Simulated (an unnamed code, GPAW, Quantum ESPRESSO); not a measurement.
NiPt3: 3 runs at one level of theory

```
Pt Ni
1.0
     3.85504    0.00000    0.00000
     0.00000    3.85504    0.00000
     0.00000    0.00000    3.85504
Pt Ni
3 1
Direct
  0.50000 0.50000 0.00000
  0.50000 0.00000 0.50000
  0.00000 0.50000 0.50000
  0.00000 0.00000 0.00000
```

The cell comes from a database or a generator and needn't be the stable form of this composition.

Alike in all runs: task single point; functional PBEsol; k mesh 7 × 7 × 7; occupations fermi-dirac, width 0.05 eV; collinear spin, ferromagnetic start; no spin-orbit coupling. Pressure is positive in compression and, in plane waves, holds the error of the finite cutoff.

| program and potentials | plane-wave cutoff (eV) | notes | pressure (GPa) | net moment per atom (μB) |
| --- | --- | --- | --- | --- |
| unnamed code, all-electron LAPW, scalar-relativistic | - | - | -6.24 | 0.22 |
| GPAW, PAW data sets generated for this functional | 600 | 16 valence electrons an atom on average; this data set often lies off other programs | -5.89 | 0.23 |
| Quantum ESPRESSO, GBRV 1.5 PBEsol | 612 | 16.5 valence electrons an atom on average | -7.06 | 0.24 |

The pressure spans -7.06 (Quantum ESPRESSO, GBRV 1.5 PBEsol) to -5.89 GPa (GPAW, PAW data sets generated for this functional), with all-electron results at -6.24. The net moment per atom spans 0.22 (unnamed code, all-electron LAPW, scalar-relativistic) to 0.24 μB (Quantum ESPRESSO, GBRV 1.5 PBEsol), with all-electron results at 0.22. The state is the one that the start led to, which needn't be the lowest.

Differences between rows come from potentials, basis sets and numerical settings, since the functional is the same but for its coding. Runs on potential files found faulty are left out.

Wall time of the runs with 4 atoms in the input: PBEsol single point in the unnamed code, 39 s on 4 threads of Arm Neoverse V1. The hosts were shared with other jobs. The unnamed code was a development build. Quantum ESPRESSO was version 7.5.
